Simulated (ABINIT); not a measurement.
The system is TbO2.

```xyz
3
Lattice="0.0000 2.6100 2.6100 2.6100 0.0000 2.6100 2.6100 2.6100 0.0000" Properties=species:S:1:pos:R:3 pbc="T T T"
Tb    0.0000    0.0000    0.0000
O     3.9150    3.9150    3.9150
O     1.3050    1.3050    1.3050
```

```yaml
Program: ABINIT 10.8.3 (patched build)
Task: relaxation of cell and atoms
Functional: LDA
Potentials_or_basis: JTH PAW LDA v2.0
Cutoff: 626 eV
k_mesh: 7 × 7 × 7
Occupations: fermi-dirac, width 0.05 eV
Spin: collinear spin, ferromagnetic start
Starting_moments: "[6.0, 0.0, 0.0] μB"
```

At the start: pressure 5.5 GPa; volume 11.85 Å³/atom.

Task: Where does the relaxation end?

Result: Over 4 steps the energy falls by 5.2 meV/atom and the volume is 12.16 Å³/atom (+2.6 %); space group Fm-3m (No. 225, to 0.05 Å); moment 6.98 μB per cell.

The path:
```csv
step,energy change (eV),largest force (eV/Å),pressure (GPa),volume (Å³)
1,0.0000,0.0000,5.50,35.56
2,-0.0137,0.0000,1.85,36.16
3,-0.0156,0.0000,0.07,36.48
4,-0.0156,0.0000,0.00,36.49
```

Final structure:
```yaml
crystal:
  lattice:
    - [0.00000, 2.63254, 2.63254]
    - [2.63254, 0.00000, 2.63254]
    - [2.63254, 2.63254, 0.00000]
  atoms:
    - { symbol: Tb, position: [0.00000, 0.00000, 0.00000] }
    - { symbol: O, position: [0.75000, 0.75000, 0.75000] }
    - { symbol: O, position: [0.25000, 0.25000, 0.25000] }
```

Caveat: the magnetic or orbital state may not be the lowest; without U or exact exchange the f levels are misplaced, which can close gaps and shift moments and volumes.

Run time: the LDA cell relaxation behind this (3 atoms in its input) took 3 min of wall time on 4 MPI ranks of Arm Neoverse V1. Command: `mpirun --bind-to none -np 4 abinit run.abi > log 2>&1`. The host was shared with other jobs.
